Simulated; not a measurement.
# CaHg₂: frozen-core PAW against all-electron methods

```xyz
3
Lattice="5.4058 0.0000 0.0000 -2.7029 4.6816 0.0000 0.0000 0.0000 3.5899" Properties=species:S:1:pos:R:3 pbc="T T T"
Ca    0.0000    0.0000    0.0000
Hg    2.7029    1.5605    3.3990
Hg    0.0000    3.1210    0.1909
```

Atom numbers follow the list: Ca1, Hg2, Hg3.

Conventional cell: a = 5.406 Å, b = 5.406 Å, c = 3.590 Å, α = 90.00°, β = 90.00°, γ = 120.00°. Around Ca (atom 1) lie 6 Hg at 3.13 Å and 2 Ca at 3.59 Å. Hg (atom 2) has 3 Ca at 3.13 Å and 5 Hg at 3.14 to 3.59 Å as nearest neighbours.

Structure from Materials Project entry mp-1009651 (possibly hypothetical), not relaxed further.

Spin–orbit coupling is left out, though it moves levels of the heavy atoms by tenths of an eV or more.

Levels of theory: DFT, r2SCAN, PAW with the program's default frozen-core files, scalar-relativistic; DFT, r2SCAN, all-electron PAW with datasets made for the crystal, scalar-relativistic; DFT, r2SCAN, all-electron LAPW, scalar-relativistic.

For PAW: a Γ-centred 9×9×11 k mesh, Fermi–Dirac smearing of 0.05 eV, cutoff 500 eV, no spin polarisation; the PAW files were made with PBE, and the program remakes their frozen cores for this functional. The crystal-made all-electron datasets (AE datasets) take a cutoff of 260 eV at this cell. LAPW targets a basis error of 1 meV/atom. The runs share mesh, smearing and spin set-up. Plane-wave (PAW) pressures include the program's estimate of the Pulay term.

Stress and pressure are positive in compression.

Spin–orbit coupling is left out, which moves gradients at and beside heavy atoms by some per cent and at worst by a factor of two.

In a metal, gradients converge slowly with the k mesh: the values move by tens of per cent from one mesh to another, at times in sign, so only the comparison on one mesh counts.

Levels count from the Fermi level.

```csv
quantity,PAW,AE datasets,LAPW
pressure (GPa),-1.15,-1.15,-1.15
stress xx (GPa),-1.48,-1.48,-1.48
stress zz (GPa),-0.49,-0.48,-0.48
"force on Hg2, z (eV/Å)",0.018,0.018,0.018
highest filled level at L (eV),-0.958,-0.957,-0.957
lowest empty level at L (eV),0.801,0.800,0.800
highest filled level at K (eV),-2.502,-2.502,-2.502
lowest empty level at K (eV),1.069,1.072,1.071
field gradient Vzz at Ca1 (10²¹ V/m²),5.03,5.03,–
field gradient Vzz at Hg2 (10²¹ V/m²),14.02,14.07,–
```

Time and hardware: 3 timed runs behind this (inputs of 3 atoms) needed 33 to 61 s of wall time each, on one thread (processor not recorded). Launch command: `dft run input.yaml --threads 1 --pin off --max-ram 3072MiB --backend cpu --events-out ev --progress --plain --runs-dir out`. The program was a development build.
